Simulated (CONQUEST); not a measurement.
TiPbO3:

```xyz
5
Lattice="3.9690 0.0000 0.0000 0.0000 3.9690 0.0000 0.0000 0.0000 3.9690" Properties=species:S:1:pos:R:3 pbc="T T T"
Pb    3.9502    3.9429    3.9394
Ti    2.0428    1.9998    1.9689
O     2.0002    2.0081    0.0168
O     3.9286    1.9656    1.9743
O     2.0060    3.9621    1.9671
```

The cell comes from a database or a generator and needn't be the stable form of this composition.

The cell isn't the ideal one: atoms moved at random, drawn with an rms of 0.05 Å.

Base run:

| Property | Result |
| --- | --- |
| Program | CONQUEST 1.3 |
| Functional | PBE |
| Potentials or basis | PseudoDojo NC PBE, DZP, multi-site functions of range 12 bohr, grid cutoff 150 Ha |
| k mesh | 7 × 7 × 7 |
| Occupations | fermi-dirac, width 0.05 eV |
| Spin | no spin polarisation |

Its results: band gap on the k mesh 1.81 eV, indirect (least direct gap 1.83 eV); pressure 1.8 GPa; largest force 0.503 eV/Å.

The run is repeated on the same cell with these changes: potentials or basis from PseudoDojo NC PBE, DZP, multi-site functions of range 12 bohr, grid cutoff 150 Ha to PseudoDojo NC PBE, DZP, multi-site functions of range 5 bohr, grid cutoff 150 Ha. What comes out?

Band gap on the k mesh 1.32 eV, indirect (least direct gap 1.35 eV); pressure -10.7 GPa; largest force 0.423 eV/Å.

Caveats: multi-site functions contract the basis, which raises the energy a little and makes forces and stress less exact; spin-orbit coupling is left out, which as a rule narrows the gap of such compounds by several tenths of an eV; an odd mesh through Γ misses points on the zone boundary, where band edges often lie; the basis of atomic orbitals isn't converged, which shifts pressures, moduli and gaps.

Of two timed runs behind this (PBE single point), the shorter took 3.6 min of wall time and the longer 13 min, on one thread of Intel Xeon Platinum 8375C (Ice Lake). Launch command: `OMP_NUM_THREADS=1 Conquest`. The hosts were shared with other jobs, which can slow a run.
